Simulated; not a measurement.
Al2O3: an elastic constant from a strain scan

The calculation used DFT r2SCAN, scalar-relativistic, plane waves, PAW. Cutoff 500 eV, Γ-centred 12×12×12 k-points, Gaussian smearing of 0.05 eV. No spin polarisation. Energies are free energies at this smearing, counted from the undisturbed cell; pressure is positive in compression.

Reference structure (relaxed at this level; this form isn't the usual structure):

```
Al O
1.0
     1.50139    0.86683    5.78003
    -1.50139    0.86683    5.78003
     0.00000   -1.73366    5.78003
Al O
2 3
Cartesian
  0.0000 0.0000 13.9926
  0.0000 0.0000 5.3179
  0.0000 0.0000 16.8537
  0.0000 0.0000 7.2459
  0.0000 0.0000 3.3562
```

The cell is strained by ε times the Voigt pattern (0, 0, 0, 0, 0, 1) (xx, yy, zz, yz, xz, xy; engineering shear) with fractional coordinates fixed. The cell holds 5 atoms in V0 = 45.13 Å³. The stress column is τ = (1/V0) dE/dε, got from the stress tensor σ (compression positive) at each point as −det(1 + εP) σ : P(1 + εP)⁻¹, with P the pattern as a tensor.

| ε | ΔE (meV/atom) | τ (GPa) |
| --- | --- | --- |
| -0.0400 | ? | ? |
| -0.0200 | 2.039 | -3.619 |
| 0.0000 | 0.000 | 0.000 |
| 0.0100 | 0.510 | 1.808 |
| 0.0300 | 4.589 | 5.433 |

Question: Which combination of elastic constants does this scan measure, and how large is it?

Answer: For small ε, τ = τ0 + Kε with K = pᵀCp, which for this pattern is C66 in the Cartesian frame shown. The parabola through τ at ε = -0.0200, 0 and 0.0100 has slope K = 181 GPa at zero. The energies per cell, E = NΔE, of the same two points give K = 2[E(ε₊)/ε₊ − E(ε₋)/ε₋]/[(ε₊ − ε₋)V0] = 181 GPa, in agreement. These are clamped-ion values.

Question: Predict the withheld row at ε = -0.0400 from the harmonic law, and compare.

Answer: ΔE = V0(τ0 ε + Kε²/2)/N = 8.153 meV/atom and τ = -7.24 GPa. The calculation gives 8.162 meV/atom and -7.25 GPa, a miss of 0.01 meV/atom at most, so the harmonic law still holds here.

Forces appear on the atoms along this scan, and letting them relax would lower the energy and soften the response.

Timing: 5 of the runs behind this (r2SCAN single point; inputs of 5 atoms) needed 13 s to 3.2 min of wall time each (median 1.7 min), on 1 to 2 threads of Intel Xeon Platinum 8259CL (Skylake/Cascade Lake) or Intel Xeon at 2.7 GHz. Launch command of the longest: `dft run input.yaml --threads 1 --pin off --max-ram 2560MiB --backend cpu --events-out ev --progress --plain --runs-dir out`. The hosts were shared, and the program was a development build.
